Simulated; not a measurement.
**RbLuSe2: convergence with k mesh**

Input of the first run (k mesh 2 × 2 × 2); the others differ in this setting and in those tied to it:

File input.yaml:

```yaml
crystal:
  lattice:
    - [2.0647, 1.1920551008, 7.8713333333]
    - [-2.0647, 1.1920551008, 7.8713333333]
    - [0.0, -2.3841102016, 7.8713333333]
  atoms:
    - { symbol: Lu, position: [0.497943, 0.496008, 0.498136] }
    - { symbol: Rb, position: [-0.00608, 0.002293, 0.004048] }
    - { symbol: Se, position: [0.777542, 0.764425, 0.765895] }
    - { symbol: Se, position: [0.237316, 0.229874, 0.23351] }
hamiltonian:
  xc: lda
  pseudopotentials: { kind: paw }
kpoints:
  mp_grid: { grid: [2, 2, 2] }
scf:
  occupations: { method: fermi_dirac, width: 0.1 }
output:
  forces: true
  stress: true
  eigenvalues: true
```

Potentials or basis: built-in PAW.

Command:

```sh
$ dft run input.yaml --threads 2 --pin off --max-ram 5632MiB --backend cpu --events-out ev --progress --plain --runs-dir out
```

The cell isn't the ideal one: atoms moved at random, drawn with an rms of 0.05 Å.

Hardware: 2 threads of Arm Neoverse V2 (shared host).

```csv
k mesh,"energy less the tightest run, at zero smearing (meV/atom)",pressure (GPa),largest force (eV/Å),gap on the mesh (eV),SCF cycles,CPU time (s),peak memory (GiB)
2 × 2 × 2,190.57,-1.46,0.877,1.531,9,2.9,0.38
3 × 3 × 3,31.65,-2.65,0.838,1.860,8,7,0.36
4 × 4 × 4,9.03,-2.86,0.850,1.661,8,13,0.41
6 × 6 × 6,0.87,-2.96,0.851,1.676,8,48,0.6
7 × 7 × 7,0.29,-2.97,0.851,1.721,8,75,0.76
9 × 9 × 9,0.03,-2.97,0.851,1.705,8,160,1.2
10 × 10 × 10,0.01,-2.97,0.851,1.678,8,220,1.6
12 × 12 × 12,0.00,-2.97,0.851,1.678,8,370,2.5
```

Against the tightest run, the energy stays within 1 meV/atom from 6 × 6 × 6 on; the pressure stays within 0.1 GPa from 6 × 6 × 6 on; the largest force stays within 0.005 eV/Å from 4 × 4 × 4 on; the gap on the mesh stays within 0.01 eV from 10 × 10 × 10 on. Meshes of other sizes hit other points, so gaps and Fermi surfaces needn't settle smoothly. The tightest run that finished is the yardstick and may itself not be fully converged.

Caveat, for the tightest run too: spin-orbit coupling is left out, which moves the levels of the heavy elements; the PAW data sets come from PBE, with cores solved anew for the run's functional, which leaves a small shift of forces and pressure.
